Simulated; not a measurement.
Crystal: SnSb (Stistaite).

```
Sb Sn
1.0
     2.15341    1.24327    3.57375
    -2.15341    1.24327    3.57375
     0.00000   -2.48655    3.57375
Sb Sn
1 1
Direct
  0.50000 0.50000 0.50000
  0.00000 0.00000 0.00000
```

* Program: an electronic-structure code
* Task: relaxation of cell and atoms
* Functional: revPBE
* Potentials or basis: all-electron LAPW, scalar-relativistic
* Basis error allowed: 0.001 eV/atom
* k mesh: 8 × 8 × 8
* Occupations: fermi-dirac, width 0.05 eV
* Spin: no spin polarisation

At the start: volume 28.70 Å³/atom.

How do energy, volume and symmetry change on relaxing?

Over 5 steps the energy falls by 13.5 meV/atom and the volume is 30.25 Å³/atom (+5.4 %); space group Fm-3m (No. 225, to 0.05 Å).

The path:
| step | energy change (eV) | largest force (eV/Å) | volume (Å³) |
| --- | --- | --- | --- |
| 1 | 0.0000 | 0.0000 | 57.41 |
| 2 | -0.0214 | 0.0000 | 62.07 |
| 3 | -0.0269 | 0.0000 | 60.65 |
| 4 | -0.0270 | 0.0000 | 60.51 |
| 5 | -0.0270 | 0.0000 | 60.51 |

Final structure:
```
Sb Sn
1.0
     2.20332    1.27209    3.59800
    -2.20332    1.27209    3.59800
     0.00000   -2.54417    3.59800
Sb Sn
1 1
Direct
  0.50000 0.50000 0.50000
  0.00000 0.00000 0.00000
```

Timing: the revPBE cell relaxation behind this (2 atoms in its input) needed 21 s (wall time) on one thread of AMD EPYC 9R45 (Zen 5), with a peak memory of 0.48 GiB. The command was `dft run input.yaml --threads 1 --pin off --max-ram 3072MiB --backend cpu --events-out ev --progress --plain --runs-dir out`. The host was shared, so the time is rough. The program was a development build.
